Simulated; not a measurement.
A trial structure of Al₃Cu was built thus: random cell by space group and Wyckoff sites (Cmmm, No. 65). The dimensions are guesses.

```cif
data_structure
_symmetry_space_group_name_H-M 'Cmmm'
_symmetry_Int_Tables_number 65
_cell_length_a 5.7589
_cell_length_b 6.5802
_cell_length_c 3.5141
_cell_angle_alpha 90.000
_cell_angle_beta 90.000
_cell_angle_gamma 90.000
_cell_volume 133.17
loop_
_atom_site_label
_atom_site_type_symbol
_atom_site_symmetry_multiplicity
_atom_site_Wyckoff_symbol
_atom_site_fract_x
_atom_site_fract_y
_atom_site_fract_z
_atom_site_occupancy
Al1 Al 4 g 0.83658 0.00000 0.00000 1
Al2 Al 2 b 0.50000 0.00000 0.00000 1
Cu1 Cu 2 d 0.00000 0.00000 0.50000 1
```

Theory: DFT PBE, scalar-relativistic, plane waves, PAW. Cutoff 420 eV, Gaussian smearing, Γ-centred meshes. Cell and atoms relax first on a coarse mesh and then on a finer one. In between, the cell is made exact in the group found at 0.06 Å. In metals the finer mesh still leaves noise of several meV/atom or more. The steps can't lower the symmetry of their start. No spin polarisation.

A guess keeps its type if space group and coordination stay and the shape of the cell changes little (axis ratios within about 15 %, angles within 6°); the volume may change.

Question: Does it keep its structure type, or change into something else?

Answer: It doesn't keep its type. The symmetry stays Cmmm (No. 65). The volume per atom grows by 2.9 %, from 16.6 to 17.1 Å³. The shortest distance goes from 1.88 Å (Al–Al) to 2.53 Å (Al–Cu). Counting neighbours within 15 % of an atom's shortest distance, the start has Al 2/4, Cu 4 and the end Al 6, Cu 10. In detail, at the end around Al on a site of symmetry m2m lie 2 Cu at 2.53 Å, 2 Al at 2.63 Å and 4 Al at 2.82–2.97 Å; around Al on a site of symmetry mmm lie 4 Cu at 2.53 Å and 6 Al at 2.82–2.97 Å; around Cu lie 8 Al at 2.53 Å and 2 Cu at 2.82 Å.

Space group Cmmm (No. 65). a = 4.189 Å, b = 11.592 Å, c = 2.821 Å, α = 90.00°, β = 90.00°, γ = 90.00°
| atom | site | symmetry | x | y | z |
| --- | --- | --- | --- | --- | --- |
| Al | 4i | m2m | 0.0000 | 0.1816 | 0.0000 |
| Al | 2b | mmm | 0.5000 | 0.0000 | 0.0000 |
| Cu | 2d | mmm | 0.0000 | 0.0000 | 0.5000 |

The last run used a 12×12×16 mesh (in the run's order of axes) for its 4-atom cell and Gaussian smearing of 0.10 eV. A structure relaxed within its symmetry needn't be a true minimum. Another cell of Al3Cu relaxed alike, in P4/mmm (a Materials Project cell), lies 110 meV/atom lower, so this cell isn't the stable form at this level.

In counts of neighbours, a slash parts the counts of unlike sites.

Wall time of the runs with 4 atoms in the input, where recorded: PBE single point, 2.3 s; PBE cell relaxation (4 runs), 49 s to 9.2 min each. They ran on one thread of Arm Neoverse V2. Launch command: `dft run input.yaml --threads 1 --pin off --max-ram 2560MiB --backend cpu --events-out ev --progress --plain --runs-dir out`. The times give a sense of scale, and aren't a controlled comparison. The hosts were shared, and the program was a development build.
